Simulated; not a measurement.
**CaMnSi at several levels of theory**

One geometry, relaxed with PBE, and single points on it; plane waves with PAW potentials, scalar-relativistic unless the row names spin-orbit coupling. Collinear spin, ending at 3.9 μB a primitive cell. Meshes are on the primitive cell of 6 atoms. Gaps are the least over mesh and band path; pressure is positive in compression. Smearing is Gaussian, 0.10 eV.

```xyz
6
Lattice="3.9352 0.0000 0.0000 0.0000 3.9352 0.0000 0.0000 0.0000 7.7422" Properties=species:S:1:pos:R:3 pbc="T T T"
Ca    1.9676    0.0000    1.3573
Ca    0.0000    1.9676    6.3848
Mn    0.0000    0.0000    3.8711
Mn    1.9676    1.9676    3.8711
Si    1.9676    0.0000    5.2319
Si    0.0000    1.9676    2.5103
```

```json
{"level": "PBE", "cutoff (eV)": "420", "k mesh": "10×10×6", "gap (eV)": "0", "pressure (GPa)": "0.0", "largest moment (μB)": "2.02", "rough cost with bands (core-min)": "4"}
```

Question: What does PBEsol give on the same cell?

Answer:
```csv
level,cutoff (eV),k mesh,gap (eV),pressure (GPa),largest moment (μB),rough cost with bands (core-min)
PBEsol,420,10×10×6,0,-3.1,1.99,4
```

Only parallel moments were tried here.

Hardware used for the timed runs behind this: one thread of Intel Xeon Platinum 8375C (Ice Lake). The hosts were shared, and the program was a development build.
